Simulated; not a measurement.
## Calculated with an electronic-structure code: TiPbO3, settings compared

Run with:

```bash
dft run input.yaml --threads 1 --pin off --max-ram 2560MiB --backend cpu --events-out ev --progress --plain --runs-dir out
```

input.yaml:

```yaml
crystal:
  lattice:
    - [8.01389417, 0.0, 0.0]
    - [0.0, 4.00694709, 0.0]
    - [0.0, 0.0, 4.00694709]
  atoms:
    - { symbol: Pb, position: [0.0, 0.0, 0.0] }
    - { symbol: Pb, position: [0.5, 0.0, 0.0] }
    - { symbol: Ti, position: [0.25, 0.5, 0.5] }
    - { symbol: Ti, position: [0.75, 0.5, 0.5] }
    - { symbol: O, position: [0.0, 0.5, 0.5] }
    - { symbol: O, position: [0.5, 0.5, 0.5] }
    - { symbol: O, position: [0.25, 0.0, 0.5] }
    - { symbol: O, position: [0.75, 0.0, 0.5] }
    - { symbol: O, position: [0.25, 0.5, 0.0] }
    - { symbol: O, position: [0.75, 0.5, 0.0] }
  symmetry: { tolerance: 0.0003 }
kpoints:
  mp_grid: { grid: [3, 5, 5], shift: [0, 0, 0] }
magnetization:
  spin_polarized: false
scf:
  occupations: { method: fermi_dirac }
hamiltonian:
  pseudopotentials: { kind: paw }
  xc: pbe
  hubbard:
    projectors: all-electron-ortho-atomic
    sites: [{ species: Ti, l: d, u_eff: 5.16 }]
basis:
  ecutwfc: 420
output:
  forces: true
  stress: true
  eigenvalues: true
```

Origin of the cell: a database entry, scaled a little.

The smearing width isn't typed, so it takes its default of 0.1 eV.

Output of this run (shortened):

```
SCF iter   1: F=—  HF=-32217.514696 eV  Δρ=7.31e-2  dr2=8.33e0
SCF iter   2: F=—  HF=-32216.289210 eV  Δρ=4.46e-2  dr2=2.09e0  defer=5
SCF iter   3: F=—  HF=-32216.082355 eV  Δρ=2.10e-2  dr2=6.39e-1
SCF iter   4: F=—  HF=-32216.052380 eV  Δρ=9.43e-3  dr2=1.68e-1
SCF iter   5: F=—  HF=-32216.032324 eV  Δρ=1.94e-3  dr2=7.43e-3
SCF iter   6: F=—  HF=-32216.032809 eV  Δρ=3.66e-4  dr2=2.36e-4
SCF iter   7: F=—  HF=-32216.032922 eV  Δρ=1.17e-4  dr2=1.72e-5
SCF iter   8: F=—  HF=-32216.032932 eV  Δρ=1.06e-4  dr2=1.23e-5
SCF iter   9: F=—  HF=-32216.032931 eV  Δρ=2.31e-5  dr2=6.84e-7
SCF iter  10: F=-32216.032931 eV  HF=-32216.032931 eV  Δρ=2.83e-6  dr2=8.30e-9
SCF 1 converged in 10 iterations: F = -32216.032931 eV  dr2 = 8.30e-9
SCF converged after 10 iterations
Free energy (F): -32216.032931 eV
Harris-Foulkes:  -32216.032931 eV  (|F-HF|=1.50e-9)
Internal energy: -32216.032926 eV  (E = F + TS)
E sigma→0 (E₀):  -32216.032929 eV
Entropy (-TS):   -0.000005 eV (-0.001 meV/atom)
Fermi energy:    11.240689 eV
--- Per-component energies (eV) ---
  E_band       = -379.501066
  E_kinetic    = 2158.586239
  E_local      = -5259.430275  (includes V_loc(G=0)·N_el)
  E_nonlocal   = 988.371131
  E_hartree    = 2001.393703
  E_xc         = -1083.796153
  E_vxc        = -1079.019307  (∫ρ·V_xc dr)
  E_hubbard    = 8.170238  (on-site DFT+U / exact-exchange correction)
  E_vhub       = 5.775422  (the Hubbard potential's part of the band-sum identity)
  E_paw        = -23836.906579  (= ΣΔE_a)
  E_vpaw       = -1196.583630  (= ΣTr[D̂ρ^β])
  E_aug_tail   = 0.014617  (compensation charges beyond the density's cutoff)
  E_ewald      = -7192.435846
  E_smearing   = -0.000005  (= −TS)
  Σ components = -32216.032931   (vs F -32216.032931, Δ=0.00e0)
--- Forces (eV/Å), atoms counted from 1 ---
  atom   1  Pb     0.000000     0.000000     0.000000
[… 5 lines left out …]
  atom   7  O      0.000000     0.000000     0.000000
  atom   8  O      0.000000     0.000000     0.000000
  atom   9  O      0.000000    -0.000000     0.000000
  atom  10  O      0.000000    -0.000000     0.000000
  max |Σ_I F_I| component: 0.0 eV/Å
--- Stress (GPa, compression-positive) ---
       -3.336491       0.000000      -0.000000
        0.000000      -3.333270       0.000000
        0.000000       0.000000      -3.333270
  P = ⅓ Tr σ = -3.3343 GPa (-33.343 kbar)
Occupation matrices written to <dir>
```

The same input was run again with these changes:

1. `scf.mixing.algorithm` default → anderson; `scf.mixing.beta` default → 0.9; `scf.mixing.ndim` default → 8; `accuracy` default → high
2. `basis.ecutwfc` 420 → "44.1 Ry"; `scf.occupations.method` fermi_dirac → tetrahedron_uncorrected
3. `scf.occupations.method` fermi_dirac → cold; `scf.occupations.width` default → 0.2
4. `hamiltonian.xc` pbe → rpbe; `scf.initial_density.chi_scale` default → 0.1

| run | end | SCF iterations | P (GPa) | max force component (eV/Å) | moment (μB) | ΔE(σ→0) (meV/atom) |
| --- | --- | --- | --- | --- | --- | --- |
| base | converged | 10 | -3.33 | 0.000 | – | 0 |
| 1 | converged | 12 | -3.33 | 0.000 | – | 0.00 |
| 2 | converged | 10 | -3.33 | 0.000 | – | -4.03 |
| 3 | converged | 10 | -3.33 | 0.000 | – | 0.00 |
| 4 | converged | 10 | 0.80 | 0.000 | – | – |

Energies are compared only where functional, datasets, charge and starting cell are the same.

Caveats of the base run: no spin-orbit coupling, though heavy elements are present.

Run 3: wide smearing.
Run 4: forces of this functional can be a tenth off on datasets made under PBE.

The base run ran for 5.2 s on 1 thread of Intel(R) Xeon(R) 6975P-C (Granite Rapids) (shared host), peak memory 0.49 GiB, from the program's own first density.
